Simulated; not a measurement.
**37Cl NMR of the central transition in SnCl2**

Cell: a computed structure from the Materials Project (it need not be an observed phase).

```cif
data_SnCl2
_symmetry_space_group_name_H-M 'Pnma'
_symmetry_Int_Tables_number 62
_cell_length_a 8.0636
_cell_length_b 4.2895
_cell_length_c 9.6226
_cell_angle_alpha 90.000
_cell_angle_beta 90.000
_cell_angle_gamma 90.000
loop_
_atom_site_label
_atom_site_type_symbol
_atom_site_symmetry_multiplicity
_atom_site_Wyckoff_symbol
_atom_site_fract_x
_atom_site_fract_y
_atom_site_fract_z
Sn Sn 4 c 0.7734 0.7500 0.5626
Cl5 Cl 4 c 0.5220 0.2500 0.8527
Cl6 Cl 4 c 0.1444 0.2500 0.0785
```

One atom of each set is listed.

The numbers come from a DFT calculation (PBE, plane waves and PAW, scalar-relativistic, 420 eV cutoff, Γ-centred 4×7×3 k-points, Fermi–Dirac smearing 0.02 eV).

37Cl has I = 3/2 and Q = -63.93 mb (Pyykkö 2018); at 16.4 T its Larmor frequency is ν₀ = 57.0 MHz. Only the quadrupole interaction is simulated: positions count from each site's isotropic chemical shift, and shift anisotropy, dipolar and J coupling are left out.

The Cl sites: Cl5 (4 atoms; 3 Sn at 2.61–3.05 Å); Cl6 (4 atoms; 2 Sn at 2.74 Å, angle 103°).

Fitted components of the simulated spectrum:

```csv
component,|C_Q| (MHz),η
A,11.4,0.09
B,12.7,0.54
```

Q: Which site most likely gives which component?

A: By the calculation, A is Cl5, B is Cl6. At Cl5 V_zz points along its shortest bond, to Sn (within 9°). At Cl6 V_zz stands upright on the plane of its two bonds (within 1°). Like point charges on the first shell alone (each adding as 1/d³) would give the same order.

Without spin–orbit coupling (the program notes it for Sn) the gradients can shift by some per cent, and by up to a factor of two, as the program warns.

Hardware: 1 thread of Arm Neoverse V2 (aarch64; 32 cores open to the job, memory cap 2.5 GiB, no GPU), a shared host with a load of 0.4 a core. Wall time 43 s, CPU time 43 s, peak memory 0.81 GiB.
